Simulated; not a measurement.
# BaSi2: what symmetry allows forces and stress to be

```xyz
3
Lattice="4.0913 0.0000 0.0000 -2.0456 3.5431 0.0000 0.0000 0.0000 5.0685" Properties=species:S:1:pos:R:3 pbc="T T T"
Ba    0.0000    0.0000    0.0000
Si    0.0000    2.3621    2.0731
Si    2.0456    1.1810    2.9954
```

Method: DFT PBE, scalar-relativistic, plane waves, PAW.

Plane waves to 420 eV, a k mesh through Γ of 12×12×8 on the computed 3-atom cell and Gaussian smearing (0.10 eV); no spin polarisation.

This distorted cell has space group P-3m1, with 12 operations.

Without a calculation: in which directions can each atom feel a force?

A force must be left unchanged by every operation that keeps its atom in place, so it lies in the space that those operations leave fixed. Atoms that the group maps onto each other feel forces of one size.
| atom | site symmetry | operations at the site | equivalent to atom | allowed force (Cartesian) |
| --- | --- | --- | --- | --- |
| Ba1 | -3m. | 12 | 1 | none |
| Si2 | 3m. | 6 | 2 | along (0.00, 0.00, 1.00) |
| Si3 | 3m. | 6 | 2 | along (0.00, 0.00, 1.00) |

That leaves 1 independent force component of 9. A relaxation in this cell that keeps the symmetry moves the atoms in these directions alone.

And the stress tensor?

It must be invariant under the point group, which leaves 2 independent components: yz, xz, xy vanish; xx = yy.

Do the computed values obey this?

Yes. Forces (eV/Å):
```
Ba1  0.000  0.000  0.000
Si2  0.000  0.000  1.094
Si3  0.000  0.000 -1.094
```

Stress (GPa, compression positive, xx yy zz yz xz xy): 2.10 2.10 5.27 0.00 0.00 0.00. The program imposes the same operations on density, forces and stress, so this confirms the analysis and is no independent test of the calculation.

Cost: the PBE single point behind this (3 atoms in its input) took 9.9 s on one thread (processor not recorded). The program was a development build.
